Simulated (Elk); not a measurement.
SnS: equation of state with PBEsol

Crystal: SnS.

```xyz
2
Lattice="0.0000 2.9000 2.9000 2.9000 0.0000 2.9000 2.9000 2.9000 0.0000" Properties=species:S:1:pos:R:3 pbc="T T T"
Sn    2.9000    2.9000    2.9000
S     0.0000    0.0000    0.0000
```

Measurements of this composition are mostly on another form, of space group No. 62.

```json
{"Program": "Elk 11.2.3 (patched build)", "Task": "equation of state", "Functional": "PBEsol", "Potentials or basis": "APW+lo converged", "rgkmax": "10", "k mesh": "8 × 8 × 8", "Occupations": "fermi-dirac, width 0.05 eV", "Spin": "no spin polarisation", "Local orbitals added to the species files": "[\"S d\"]", "Muffin-tin radii": "Sn 2.6, S 2.2 bohr", "gmaxvr": "20", "lmaxapw": "10", "lmaxo": "8", "nrmtscf": "1.5", "nxlo": "2", "lorbcnd": "yes", "nempty": "8", "epspot": "1e-06", "epsengy": "1e-05", "maxscl": "120", "tforce": "yes"}
```

```json
{
 "Equilibrium volume": "23.64 Å³/atom",
 "Bulk modulus": "61 GPa",
 "Pressure derivative of the bulk modulus": "4.1"
}
```

Energy against volume, from the lowest point:
```
volume (Å³/atom)  energy (meV/atom)
          22.926               3.89
          23.413               0.00
          23.901               0.15
          24.389               3.94
          24.877              11.01
          25.365              21.04
          25.852              33.73
```

All runs of the series together: 3.4 min on 4 threads of Arm Neoverse V1, with other jobs on the host.
